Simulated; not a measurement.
Independent-particle absorption of CaBr$_{2}$ (Pnnm, a = 6.346 Å, b = 6.746 Å, c = 4.209 Å, α = 90.00°, β = 90.00°, γ = 90.00°), no local fields or excitons, 0.1 eV broadening. Computed with DFT LDA, scalar-relativistic, plane waves, PAW.

Cutoff 420 eV; k points 4×4×6 on the computed 6-atom cell (Γ-centred); Gaussian smearing, width 0.02 eV; no spin polarisation. The spectrum is summed on a 6×6×9 mesh.

```
CELL_PARAMETERS angstrom
6.34643 0.00000 0.00000
0.00000 6.74589 0.00000
0.00000 0.00000 4.20873
ATOMIC_POSITIONS crystal
Ca 0.00000 0.00000 0.00000
Ca 0.50000 0.50000 0.50000
Br 0.25150 0.34751 0.00000
Br 0.74850 0.65249 0.00000
Br 0.75150 0.15249 0.50000
Br 0.24850 0.84751 0.50000
```

| photon energy (eV) | ε2,zz |
| --- | --- |
| 0.0 | 0.00 |
| 0.4 | 0.00 |
| 0.6 | 0.00 |
| 1.0 | 0.00 |
| 1.2 | 0.00 |
| 1.6 | 0.00 |
| 1.8 | 0.00 |
| 2.2 | 0.00 |
| 2.6 | 0.00 |
| 2.8 | 0.00 |
| 3.2 | 0.00 |
| 3.4 | 0.00 |
| 3.8 | 0.00 |
| 4.0 | 0.00 |
| 4.4 | 0.00 |
| 4.8 | 0.03 |
| 5.0 | 0.37 |
| 5.4 | 6.19 |
| 5.6 | 8.10 |
| 6.0 | 5.35 |
| 6.2 | 4.88 |
| 6.6 | 5.07 |
| 7.0 | 5.69 |
| 7.2 | 7.91 |
| 7.6 | 5.89 |
| 7.8 | 6.66 |
| 8.2 | 5.92 |
| 8.4 | 4.19 |
| 8.8 | 3.77 |
| 9.2 | 2.70 |
| 9.4 | 2.40 |
| 9.8 | 2.22 |
| 10.0 | 2.30 |
| 10.4 | 2.67 |
| 10.6 | 2.65 |
| 11.0 | 2.87 |

The strongest peak lies near 5.6 eV. ε∞ (xx, yy, zz) = 3.9, 3.9, 3.9.

Cost: 1 run of about 4 core-minutes, on Arm Neoverse V1 (shared hosts).